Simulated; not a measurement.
Input of a run:

The input input.yaml:

```yaml
crystal:
  lattice:
    - [2.99455485, 0.0, 0.0]
    - [0.0, 2.99455485, 0.0]
    - [0.0, 0.0, 2.99455485]
  atoms:
    - { symbol: Ir, position: [0.5, 0.5, 0.5] }
    - { symbol: Al, position: [0.0, 0.0, 0.0] }
kpoints:
  mp_grid: { grid: [9, 9, 9] }
scf:
  occupations: { method: fermi_dirac, width: 0.05 }
hamiltonian:
  xc: pbesol
  pseudopotentials: { kind: all_electron, lapw: { basis_error: 0.001 } }
output:
  forces: true
  stress: true
  eigenvalues: true
```

Potentials or basis: all-electron LAPW, scalar-relativistic.

The run is started by

```console
$ dft run input.yaml --threads 1 --pin off --max-ram 3072MiB --backend cpu --events-out ev --progress --plain --runs-dir out
```

(1) What does it give for the pressure?

(2) Estimate the band gap on the k mesh.

Results:

(1) -1.5 GPa.

(2) none (metal or under the smearing width).

Time and hardware: the PBEsol single point behind this (2 atoms in its input) took 10 s on one thread of Arm Neoverse V1, with a peak memory of 0.3 GiB. The host was shared, and the program was a development build.
